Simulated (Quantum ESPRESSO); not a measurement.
SbAs, 2 atoms in the cell. The structure is trigonal, space group R-3m (No. 166). The conventional cell has a = 4.025 Å, b = 4.025 Å, c = 10.837 Å, α = 90.00°, β = 90.00°, γ = 120.00°. Around Sb (site symmetry -3m) lie 6 As at 2.94 Å. Around As (site symmetry -3m) lie 6 Sb at 2.94 Å. Measurements of this composition are mostly on another form, of space group No. 160.

* Program: Quantum ESPRESSO 7.5
* Task: single point
* Functional: PBE
* Potentials or basis: SSSP 1.3 efficiency PBE
* Cutoff: 748 eV
* Density cutoff: 5987 eV
* k mesh: 8 × 8 × 8
* Occupations: fermi-dirac, width 0.05 eV
* Spin: no spin polarisation
* Mixing beta: 0.5
* Most SCF iterations: 120
* SCF threshold: 4e-10 Ry

Potentials or basis: SSSP 1.3 efficiency PBE.

Launch:

```console
$ OMP_NUM_THREADS=1 pw.x -in pw.in > pw.out
$ OMP_NUM_THREADS=1 pp.x -in pp_density.in > pp_density.out
$ OMP_NUM_THREADS=1 pp.x -in pp_potential.in > pp_potential.out
```

Hardware: 1 thread of Intel(R) Xeon(R) 6975P-C (Granite Rapids), on a shared host.

How long does it take, and how much memory?

Run time: 33 s on 1 thread of Intel(R) Xeon(R) 6975P-C (Granite Rapids), with other jobs on the host, peak memory 0.29 GiB. Counts: scf iterations 9, bands 16, k points 65, g dense 53307.
